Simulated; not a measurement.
**Zone-centre phonons of ZrB at 25 GPa: input and output**

Theory: DFT PBE, scalar-relativistic, plane waves, PAW.

Launched with:
```bash
dft run input.yaml --threads 1 --pin off --max-ram 3072MiB --backend cpu --events-out ev --progress --plain --runs-dir out
```

Input (bare energies are in eV):
```yaml
crystal:
  lattice:
    - [0.0, 2.3541476499, 2.3541476499]
    - [2.3541476499, 0.0, 2.3541476499]
    - [2.3541476499, 2.3541476499, 0.0]
  atoms:
    - { symbol: Zr, position: [0.0, 0.0, 0.0] }
    - { symbol: B, position: [0.5, 0.5, 0.5] }
basis:
  ecutwfc: 420
kpoints:
  mp_grid: { grid: [16, 16, 16] }
hamiltonian:
  xc: pbe
scf:
  occupations: { method: fermi_dirac, width: 0.15 }
output:
  eigenvalues: true
phonons:
  method: dfpt
  eigenvectors: true
```

Results section of the output:
```
--- Phonons (Γ-DFPT): 2 representative perturbations + reference, on 349 of 4096 k-points (Σ response iterations 6) ---
  k mesh reduced under 8 symmetry operations, with k and −k counted as one. Each operation leaves every solved perturbation unchanged. A smaller set is not used because it would not reduce the number of displacements ...
  ASR residual: 1.009e-4 → 0.000e0 eV/Å²; symmetrization residual: 2.124e-7 eV/Å²
  ASR residual per site (eV/Å²): 1.01e-4 1.80e-5
  Γ frequencies (cm⁻¹): 0.00 0.00 0.00 509.68 509.68 509.68
  non-analytic LO–TO correction: not included (Born effective charges unavailable; polar crystals: no LO–TO splitting at Γ)
```

The run took 21 s on 1 thread of Arm Neoverse V2, on a shared host, peak memory 0.63 GiB.

In a metal, frequencies and elastic constants depend on the k mesh and the smearing, soft modes and shear constants most. Other phases may be more stable at this pressure.